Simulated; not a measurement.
Space group Fd-3m:1 (No. 227). a = 8.174 Å, b = 8.174 Å, c = 8.174 Å, α = 90.00°, β = 90.00°, γ = 90.00°
```json
{"atom": "Co", "site": "8b", "symmetry": "-43m", "x": "0.2500", "y": "0.7500", "z": "0.2500"}
{"atom": "Ni", "site": "16c", "symmetry": ".-3m", "x": "0.3750", "y": "0.1250", "z": "0.3750"}
{"atom": "O", "site": "32e", "symmetry": ".3m", "x": "0.8830", "y": "0.1170", "z": "0.1170"}
```

Equation of state of this CoNi2O4 structure (not necessarily the ground state), with shape and atoms relaxed at each volume where symmetry leaves them free. It has no gap at any of these volumes. Computed with DFT PBE, scalar-relativistic, plane waves, PAW.

Cutoff 420 eV; k points 8×8×8 on the computed 14-atom cell (Γ-centred); Gaussian smearing, width 0.10 eV; collinear spin.

```
V (Å³/atom) E − E(largest V) (meV/atom) P (GPa)
      8.584                        57.14    32.77
      8.876                         7.01    22.47
      9.169                       -25.80    13.73
      9.462                       -43.90     6.31
      9.754                       -49.45     0.01
     10.047                       -44.41    -5.34
     10.340                       -30.36    -9.86
     10.730                         0.00   -14.85
```

Problem. Fit a third-order Birch–Murnaghan equation to E(V).

Solution. V0 = 9.75 Å³/atom, B0 = 193 GPa, B0' = 4.4.

Cost: 8 runs of about 40 core-minutes in all, on Arm Neoverse V1 (shared hosts).